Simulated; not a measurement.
The system is KSe.

```
Se K
1.0
     0.00000    3.37271    3.37271
     3.37271    0.00000    3.37271
     3.37271    3.37271    0.00000
Se K
1 1
Direct
  0.50000 0.50000 0.50000
  0.00000 0.00000 0.00000
```

The cell comes from a database or a generator and needn't be the stable form of this composition.

Base run:

```yaml
Program: an electronic-structure code
Functional: PBEsol
Potentials_or_basis: all-electron LAPW, scalar-relativistic
Cutoff: 122 eV (chosen from the basis error)
Basis_error_allowed: 0.001 eV/atom
k_mesh: 7 × 7 × 7
Occupations: gaussian, width 0.05 eV
Spin: no spin polarisation
```

Its results: band gap on the k mesh none (metal or under the smearing width); pressure -1.2 GPa.

**Question.** The run is repeated on the same cell with these changes: functional from PBEsol to RPBE. What comes out?

**Answer.** Band gap on the k mesh none (metal or under the smearing width); pressure 1.0 GPa.

RPBE binds less tightly than PBEsol, so the same cell stands under more pressure.

Wall time of the runs with 2 atoms in the input: PBEsol single point, 2.9 s; RPBE single point, 3 s. They ran on one thread of Arm Neoverse V2. This isn't a like-for-like benchmark. The hosts were shared, so the times are rough. The program was a development build.
